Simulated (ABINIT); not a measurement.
# LaP (Fm-3m) in ABINIT: notebook, part 2 of 2

ABINIT 10.8.3 (patched build). The steps go on from the part before.

## 3. Single point, r2SCAN

run.abi

```
pp_dirpath "./"
pseudos "La.GGA_PBE-JTH.xml, P.GGA_PBE-JTH.xml"

acell 4.2603183566 4.2603183566 4.2603183566 Angstrom
rprim
     0.0000000000     0.7071067812     0.7071067812
     0.7071067812     0.0000000000     0.7071067812
     0.7071067812     0.7071067812     0.0000000000
ntypat 2
znucl 57 15
natom 2
typat 1 2
xred
     0.0000000000     0.0000000000     0.0000000000
     0.5000000000     0.5000000000     0.5000000000

ecut 30.0
pawecutdg 52.0

kptopt 1
ngkpt 3 3 3
nshiftk 1
shiftk 0.0 0.0 0.0

ixc -497498
usekden 1
pawxcdev 0

nband 15
occopt 3
tsmear 0.05 eV

nstep 100
tolvrs 1.0e-7

iomode 3
prtwf 0
prtden 0
prteig 0
prtebands 0
prtvol 2
```

Potentials or basis: JTH PAW PBE v2.0.

Started as:

```console
abinit run.abi > log 2>&1
```

run.abo:

```text
.Version 10.8.3 of ABINIT
 Symmetries : space group Fm -3 m (#225); Bravais cF (face-center cubic)
================================================================================
 Values of the parameters that define the memory need of the present run
     intxc =       0    ionmov =       0      iscf =      17    lmnmax =      32
     lnmax =       8     mgfft =      40  mpssoang =       4    mqgrid =    3001
     natom =       2  nloc_mem =       2    nspden =       1   nspinor =       1
    nsppol =       1      nsym =      48    n1xccc =       1    ntypat =       2
    occopt =       3   xclevel =       2
       mpw =        2904          nfft =       64000          nkpt =           4
 PAW method is used; the additional fine FFT grid is defined by:
   mgfftf=        54    nfftf =    157464
================================================================================
================================================================================

--------------------------------------------------------------------------------
------------- Echo of variables that govern the present computation ------------
--------------------------------------------------------------------------------
 -outvars: echo values of preprocessed input variables --------
            acell      8.0508349032E+00  8.0508349032E+00  8.0508349032E+00 Bohr
              amu      1.38905500E+02  3.09737620E+01
             ecut      3.00000000E+01 Hartree
              ixc     -497498
         kptrlatt        3    0    0      0    3    0      0    0    3
          kptrlen      2.41525047E+01
            natom           2
            nband          15
            ngfft          40      40      40
          ngfftdg          54      54      54
             nkpt           4
            nstep         100
             nsym          48
           ntypat           2
           occopt           3
        pawecutdg      5.20000000E+01 Hartree
         pawxcdev           0
           prtden           0
        prtebands           0
           prteig           0
          prtkden           1
           prtvol           2
            prtwf           0
            rprim      0.0000000000E+00  7.0710678120E-01  7.0710678120E-01
                       7.0710678120E-01  0.0000000000E+00  7.0710678120E-01
                       7.0710678120E-01  7.0710678120E-01  0.0000000000E+00
          spgroup         225
           tolvrs      1.00000000E-07
           tsmear      1.83746611E-03 Hartree
            typat      1  2
          usekden           1
           useylm           1
           xangst      0.0000000000E+00  0.0000000000E+00  0.0000000000E+00
                       3.0125000000E+00  3.0125000000E+00  3.0125000000E+00
            xcart      0.0000000000E+00  0.0000000000E+00  0.0000000000E+00
                       5.6927999543E+00  5.6927999543E+00  5.6927999543E+00
             xred      0.0000000000E+00  0.0000000000E+00  0.0000000000E+00
                       5.0000000000E-01  5.0000000000E-01  5.0000000000E-01
            znucl       57.00000   15.00000

================================================================================

 chkinp: Checking input parameters for consistency.

================================================================================
== DATASET  1 ==================================================================

--- !DatasetInfo
iteration_state: {dtset: 1, }
dimensions: {natom: 2, nkpt: 4, mband: 15, nsppol: 1, nspinor: 1, nspden: 1, mpw: 2904, }
cutoff_energies: {ecut:  30.0, pawecutdg:  52.0, }
[... 134 lines left out ...]

 cartesian coordinates (angstrom) at end:
    1      0.00000000000000     0.00000000000000     0.00000000000000
    2      3.01250000002270     3.01250000002270     3.01250000002270

 cartesian forces (hartree/bohr) at end:
    1     -0.00000000000000    -0.00000000000000    -0.00000000000000
    2     -0.00000000000000    -0.00000000000000    -0.00000000000000
 frms,max,avg= 0.0000000E+00 0.0000000E+00   0.000E+00  0.000E+00  0.000E+00 h/b

 cartesian forces (eV/Angstrom) at end:
    1     -0.00000000000000    -0.00000000000000    -0.00000000000000
    2     -0.00000000000000    -0.00000000000000    -0.00000000000000
 frms,max,avg= 0.0000000E+00 0.0000000E+00   0.000E+00  0.000E+00  0.000E+00 e/A
 length scales=  8.050834903152  8.050834903152  8.050834903152 bohr
              =  4.260318356600  4.260318356600  4.260318356600 angstroms
 Fermi (or HOMO) energy (hartree) =   0.16955   Average Vxc (hartree)=  -0.38564
 Eigenvalues (hartree) for nkpt=   4  k points:
 kpt#   1, nband= 15, wtk=  0.03704, kpt=  0.0000  0.0000  0.0000 (reduced coord)
  -1.04705   -0.42591   -0.42591   -0.42591   -0.19045    0.16470    0.16470    0.16470
   0.23389    0.23389    0.23389    0.26426    0.26426    0.27837    0.30176
      occupation numbers for kpt#   1
   2.00000    2.00000    2.00000    2.00000    2.00000    1.86667    1.86667    1.86667
   0.00000    0.00000    0.00000    0.00000    0.00000    0.00000    0.00000
 kpt#   2, nband= 15, wtk=  0.29630, kpt=  0.3333  0.0000  0.0000 (reduced coord)
  -1.04562   -0.44623   -0.42725   -0.42725   -0.14864    0.07031    0.10669    0.10669
   0.25419    0.27497    0.27497    0.29403    0.29403    0.29739    0.30216
      occupation numbers for kpt#   2
   2.00000    2.00000    2.00000    2.00000    2.00000    2.00000    2.00000    2.00000
   0.00000    0.00000    0.00000    0.00000    0.00000    0.00000    0.00000
 kpt#   3, nband= 15, wtk=  0.22222, kpt=  0.3333  0.3333  0.0000 (reduced coord)
  -1.04517   -0.44166   -0.43149   -0.43149   -0.16877    0.09206    0.15218    0.15218
   0.17573    0.28451    0.29051    0.29076    0.29076    0.29646    0.30781
      occupation numbers for kpt#   3
   2.00000    2.00000    2.00000    2.00000    2.00000    2.00000    1.99984    1.99984
   0.06698    0.00000    0.00000    0.00000    0.00000    0.00000    0.00000
 kpt#   4, nband= 15, wtk=  0.44444, kpt= -0.3333  0.3333  0.0000 (reduced coord)
  -1.04468   -0.44282   -0.43928   -0.43008   -0.15503    0.08293    0.11203    0.12204
   0.24651    0.28006    0.28319    0.29186    0.29510    0.29833    0.30039
      occupation numbers for kpt#   4
   2.00000    2.00000    2.00000    2.00000    2.00000    2.00000    2.00000    2.00000
   0.00000    0.00000    0.00000    0.00000    0.00000    0.00000    0.00000
 Total charge density [el/Bohr^3]
)     Maximum=    2.5317E-01  at reduced coord.    0.9259    0.9444    0.9444
)Next maximum=    2.5317E-01  at reduced coord.    0.1852    0.9444    0.9444
)     Minimum=   -2.9950E-02  at reduced coord.    0.0000    0.0000    0.0000
)Next minimum=   -2.0245E-02  at reduced coord.    0.5000    0.5000    0.5000
   Integrated=    1.6000E+01

--- !EnergyTerms
iteration_state     : {dtset: 1, }
comment             : Components of total free energy in Hartree
kinetic             :  1.22598907113177E+01
hartree             :  4.24345834095731E+00
xc                  : -1.24967348153450E+01
Ewald energy        : -3.46604696495664E+01
psp_core            :  2.77492967697513E+00
local_psp           : -1.38623773850829E+01
PAW spherical_terms :  3.11400584442963E+01
internal            : -1.06012446764479E+01
'-kT*entropy'       : -2.21122656882303E-04
total_energy        : -1.06014657991048E+01
total_energy_eV     : -2.88480580632999E+02
...

--- !EnergyTermsDC
iteration_state     : {dtset: 1, }
comment             : '"Double-counting" decomposition of free energy'
band_energy         : -4.35413554913934E+00
Ewald energy        : -3.46604696495664E+01
psp_core            :  2.77492967697513E+00
xc_dc               : -5.24397096954076E+00
PAW spherical_terms :  3.08823721809693E+01
internal            : -1.06012743103021E+01
'-kT*entropy'       : -2.21122656882303E-04
total_energy_dc     : -1.06014954329590E+01
total_energy_dc_eV  : -2.88481387011252E+02
...

--- !EnergyTermsWithPAWCore
iteration_state     : {dtset: 1, }
comment             : 'Components of total free energy, including PAW core contributions'
Total energy        : -8.83635868614743E+03
Total energy DC     : -8.83635871578128E+03
Total energy (eV)   : -2.40449569216787E+05
Total energy DC (eV): -2.40449570023165E+05
...

 Cartesian components of stress tensor (hartree/bohr^3)
  sigma(1 1)= -1.12509945E-04  sigma(3 2)=  0.00000000E+00
  sigma(2 2)= -1.12509945E-04  sigma(3 1)=  0.00000000E+00
  sigma(3 3)= -1.12509945E-04  sigma(2 1)=  0.00000000E+00

-Cartesian components of stress tensor (GPa)         [Pressure=  3.3102E+00 GPa]
- sigma(1 1)= -3.31015685E+00  sigma(3 2)=  0.00000000E+00
- sigma(2 2)= -3.31015685E+00  sigma(3 1)=  0.00000000E+00
- sigma(3 3)= -3.31015685E+00  sigma(2 1)=  0.00000000E+00

== END DATASET(S) ==============================================================
================================================================================

 -outvars: echo values of variables after computation  --------
            acell      8.0508349032E+00  8.0508349032E+00  8.0508349032E+00 Bohr
           etotal     -1.0601495433E+01
            fcart     -0.0000000000E+00 -0.0000000000E+00 -0.0000000000E+00
                      -0.0000000000E+00 -0.0000000000E+00 -0.0000000000E+00
            rprim      0.0000000000E+00  7.0710678120E-01  7.0710678120E-01
                       7.0710678120E-01  0.0000000000E+00  7.0710678120E-01
                       7.0710678120E-01  7.0710678120E-01  0.0000000000E+00
           strten     -1.1250994461E-04 -1.1250994461E-04 -1.1250994461E-04
                       0.0000000000E+00  0.0000000000E+00  0.0000000000E+00
           xangst      0.0000000000E+00  0.0000000000E+00  0.0000000000E+00
                       3.0125000000E+00  3.0125000000E+00  3.0125000000E+00
             xred      0.0000000000E+00  0.0000000000E+00  0.0000000000E+00
                       5.0000000000E-01  5.0000000000E-01  5.0000000000E-01
 Calculation completed.
```

Run time: 31 s. Hardware: 1 thread of Arm Neoverse V1, shared host; peak memory 0.18 GiB.

What came out:

| Item | Value |
| --- | --- |
| Free energy | -288.4814 eV |
| Pressure | 3.3 GPa |
| Valence electrons inside the program's atomic spheres | La 7.86; P 1.58 |

Caveat: the k mesh is coarse (spacing up to 0.60 Å⁻¹), so the values aren't converged; totals of a meta-GGA on PAW files have another zero than those of a GGA; the PAW data sets were made with another functional, which shifts forces and pressure a little. The run has no spin-orbit coupling, so splittings on La are missing.
